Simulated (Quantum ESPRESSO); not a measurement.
Crystal: TaC.

```xyz
2
Lattice="0.0000 2.2230 2.2230 2.2230 0.0000 2.2230 2.2230 2.2230 0.0000" Properties=species:S:1:pos:R:3 pbc="T T T"
Ta    0.0000    0.0000    0.0000
C     2.2230    2.2230    2.2230
```

Program: Quantum ESPRESSO 7.5. Alike in all runs: task band structure; potentials or basis SG15 PBE 1.2; no spin polarisation; cell as given; cutoff (eV) 1197; smearing fermi-dirac 0.05 eV.

Order these runs on this cell by their pressure, lowest first.
A. level HLE16; k mesh 10 × 10 × 10; SCF threshold 4e-10 Ry
B. level RPBE; k mesh 10 × 10 × 10; SCF threshold 4e-10 Ry
C. level PBE; k mesh 10 × 10 × 10; SCF threshold 4e-10 Ry
D. level AM05; k mesh 10 × 10 × 10; SCF threshold 4e-10 Ry
E. level SCAN; k mesh 8 × 8 × 8; SCF threshold 1e-08 Ry; symmetry off

A (-48.7 GPa), E (-8.5 GPa), D (-3.7 GPa), C (6.4 GPa), B (13.7 GPa).

Caveats: the potentials were made for another functional, which shifts forces and pressure (some runs); the cell as given lies far from equilibrium (some runs); the potentials were made for a functional far from this one (some runs).

Wall time of the runs with 2 atoms in the input: HLE16 band structure, 46 s; RPBE band structure, 46 s; AM05 band structure, 47 s; PBE band structure, 50 s; SCAN band structure, 7.7 min. They ran on one thread of AMD EPYC 7B13 (Zen 3). Each time covers all that its run computed. The hosts were shared with other jobs, which can slow a run.
